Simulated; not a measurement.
Crystal: CuPd (Skaergaardite).

```
Pd Cu
1.0
     2.98800    0.00000    0.00000
     0.00000    2.98800    0.00000
     0.00000    0.00000    2.98800
Pd Cu
1 1
Direct
  0.50000 0.50000 0.50000
  0.00000 0.00000 0.00000
```

| Item | Value |
| --- | --- |
| Program | unnamed code |
| Task | relaxation of cell and atoms |
| Functional | PBEsol |
| Dispersion | D4 |
| Potentials or basis | built-in PAW |
| Cutoff | 420 eV (not typed: the program's choice for these potentials) |
| k mesh | 9 × 9 × 9 |
| Occupations | fermi-dirac, width 0.05 eV |
| Spin | no spin polarisation |

At the start: volume 13.34 Å³/atom.

Problem. How do energy, volume and symmetry change on relaxing?

Solution. It ends after 4 steps and the volume is 12.76 Å³/atom (-4.3 %); space group Pm-3m (No. 221, to 0.05 Å).

Step by step:
| step | energy change (eV) | largest force (eV/Å) | volume (Å³) |
| --- | --- | --- | --- |
| 1 | 0.0000 | 0.0000 | 26.68 |
| 2 | -0.0298 | 0.0000 | 25.49 |
| 3 | -0.0298 | 0.0000 | 25.52 |
| 4 | -0.0291 | 0.0000 | 25.52 |

Final structure:
```cif
data_structure
_symmetry_space_group_name_H-M 'P 1'
_symmetry_Int_Tables_number 1
_cell_length_a 2.9443
_cell_length_b 2.9443
_cell_length_c 2.9443
_cell_angle_alpha 90.000
_cell_angle_beta 90.000
_cell_angle_gamma 90.000
_cell_volume 25.52
loop_
_atom_site_label
_atom_site_type_symbol
_atom_site_fract_x
_atom_site_fract_y
_atom_site_fract_z
_atom_site_occupancy
Pd1 Pd 0.50000 0.50000 0.50000 1
Cu1 Cu 0.00000 0.00000 0.00000 1
```

Caveat: the plane-wave basis is chosen anew once the cell has moved, so the energies of steps on either side of that aren't comparable; pairwise dispersion overbinds metals, which lowers pressure and volume; the PAW data sets come from PBE, with cores solved anew for the run's functional, which leaves a small shift of forces and pressure.

The PBEsol+D4 cell relaxation behind this (2 atoms in its input) took 2.8 s of wall time on 2 threads of Intel Xeon 6975P-C (Granite Rapids), with a peak memory of 0.35 GiB. Command: `dft run input.yaml --threads 2 --pin off --max-ram 5632MiB --backend cpu --events-out ev --progress --plain --runs-dir out`. The host was shared, and the program was a development build.
